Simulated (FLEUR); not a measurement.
Li2S:

```
S Li
1.0
     0.00000    2.84450    2.84450
     2.84450    0.00000    2.84450
     2.84450    2.84450    0.00000
S Li
1 2
Cartesian
  0.0000 0.0000 0.0000
  4.2668 4.2668 4.2668
  1.4223 1.4223 1.4223
```

```yaml
Program: FLEUR MaX-R8.1 (later development tree)
Task: single point
Functional: PBE
Potentials_or_basis: all-electron
Basis: FLAPW
Kmax: 4.38 1/bohr
k_mesh: 8 × 8 × 8
Occupations: fermi-dirac, width 0.05 eV
Spin: no spin polarisation
Gmax: 13.6 1/bohr
Muffin-tin_radii: S 2.24, Li 1.94 bohr
lmax: S 9, Li 8
Local_orbitals_a_species: S 4, Li 3
Max_iterations: 60
Mixing_factor: 0.05
Mixer: Anderson
Mixer_history: 15
Density_convergence: 1e-05 me/bohr^3
```

On this cell: largest force zero by symmetry; band gap on the k mesh 3.39 eV, indirect (least direct gap 4.29 eV).

The same run follows on a disturbed copy (atoms moved at random, drawn with an rms of 0.05 Å):

```xyz
3
Lattice="0.0000 2.8445 2.8445 2.8445 0.0000 2.8445 2.8445 2.8445 0.0000" Properties=species:S:1:pos:R:3 pbc="T T T"
S     0.0333    0.0456   -0.0106
Li    4.2608    4.2286    4.2270
Li    1.4309    1.4031    1.4414
```

Task: What does the disturbed cell give?

Result: The energy moves by +5.0 meV/atom; largest force 0.283 eV/Å; band gap on the k mesh 3.33 eV, indirect (least direct gap 4.24 eV).

Forces in eV/Å, atoms in the order of the input:
```
S   -0.093 -0.267  0.012
Li   0.072  0.166  0.086
Li   0.021  0.100 -0.097
```

A k mesh can miss the band edges.

Run times: of two timed runs behind this (PBE single point; inputs of 3 atoms), the shorter took 50 s of wall time and the longer 22 min, on one thread of Intel Xeon Platinum 8259CL (Skylake/Cascade Lake). Launch command: `inpgen -f crystal.txt -profile fastHighL; fleur_MPI`. The hosts were shared, so the times are rough.
